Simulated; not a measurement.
A plane-wave DFT run (scalar-relativistic PAW potentials unless the input names others): input and command.

```yaml
crystal:
  lattice:
    - [4.0010046534, 0.0, -6.7929e-06]
    - [0.0, 5.658275044, 6.6456e-06]
    - [2.0004989087, -2.8291351575, 2.010028636]
  atoms:
    - { symbol: Al, position: [8.57e-08, 0.0003661661, -1.925e-07] }
    - { symbol: As, position: [0.4999999143, 0.7496338339, 1.925e-07] }
basis:
  ecutwfc: 420
kpoints:
  mp_grid: { grid: [9, 6, 17] }
hamiltonian:
  xc: pbesol
  hubbard: { sites: [{ species: As, l: f, u_eff: 4.0 }] }
scf:
  occupations: { method: gaussian, width: 0.02 }
  max_iter: 100
output:
  forces: true
  eigenvalues: true
  stress: true
```

```bash
dft run input.yaml --threads 2 --pin off --max-ram 5120MiB --backend cpu --events-out ev --progress --plain --runs-dir out
```

Will this input run?

The program refuses it, because of a U on a shell that isn't there (hamiltonian.hubbard: not typed → {"sites": [{"species": "As", "l": "f", "u_eff": 4.0}]}). Without that key it is accepted.

Abridged log:
```
Error: inconsistent input (hamiltonian.hubbard.sites[].l, hamiltonian.hubbard.sites[].shell): the file of As doesn't list 4f, and it can't be added: PBE doesn't bind the shell 4f of the free atom, whose level lies at +1.10 eV. Type an atom or ion with it (hamiltonian.pseudopotentials.projection_atoms), take another file or name another shell
```

Cost: 1 run of about 0.005 core-minutes, on Arm Neoverse N1 (shared hosts).